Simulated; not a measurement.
**How far is PAW off for LaN?**

```
La N
1.0
     0.00000    2.64500    2.64500
     2.64500    0.00000    2.64500
     2.64500    2.64500    0.00000
La N
1 1
Cartesian
  0.0000 0.0000 0.0000
  2.7605 2.7605 2.7605
```

Atoms are numbered in the order listed.

The conventional cell has a = 3.741 Å, b = 3.741 Å, c = 9.163 Å, α = 90.00°, β = 90.00°, γ = 120.00°. Around La (atom 1) lie 6 N at 2.53 to 2.77 Å. Around N (atom 2) lie 6 La at 2.53 to 2.77 Å.

The cell is COD entry 1537959, as deposited and not checked against the literature; nothing was relaxed. The listed cell was then made from it by scaling, straining or moving an atom.

Spin–orbit coupling is left out, though it moves levels of the heavy atoms by tenths of an eV or more.

Methods: DFT, PBE, PAW with the program's default frozen-core files, scalar-relativistic; DFT, PBE, all-electron LAPW, scalar-relativistic.

For PAW: a Γ-centred 8×8×8 k mesh, Fermi–Dirac smearing of 0.01 eV, cutoff 420 eV, no spin polarisation. LAPW targets a basis error of 1 meV/atom. The runs share mesh, smearing and spin set-up. Plane-wave (PAW) pressures include the program's estimate of the Pulay term.

Stress and pressure are positive in compression.

The change that made this cell: atom 2 (N) moved by (0.1155, 0.1155, 0.1155) Å.

PAW results:

| quantity | PAW |
| --- | --- |
| pressure (GPa) | 1.86 |
| stress yz (GPa) | -0.08 |
| stress xz (GPa) | -0.08 |
| stress xy (GPa) | -0.08 |
| force on La1, y (eV/Å) | -0.046 |
| force on N2, x (eV/Å) | 0.045 |
| band gap (eV) | 0.587 |

Question: What does LAPW (all electrons) give for the same quantities?

Answer: 
| quantity | LAPW |
| --- | --- |
| pressure (GPa) | 1.91 |
| stress yz (GPa) | -0.08 |
| stress xz (GPa) | -0.08 |
| stress xy (GPa) | -0.08 |
| force on La1, y (eV/Å) | -0.046 |
| force on N2, x (eV/Å) | 0.046 |
| band gap (eV) | 0.587 |

Cost: of two timed runs behind this (inputs of 2 atoms), the shorter took 3.5 s of wall time and the longer 13 s, on one thread (processor not recorded). The program was a development build.
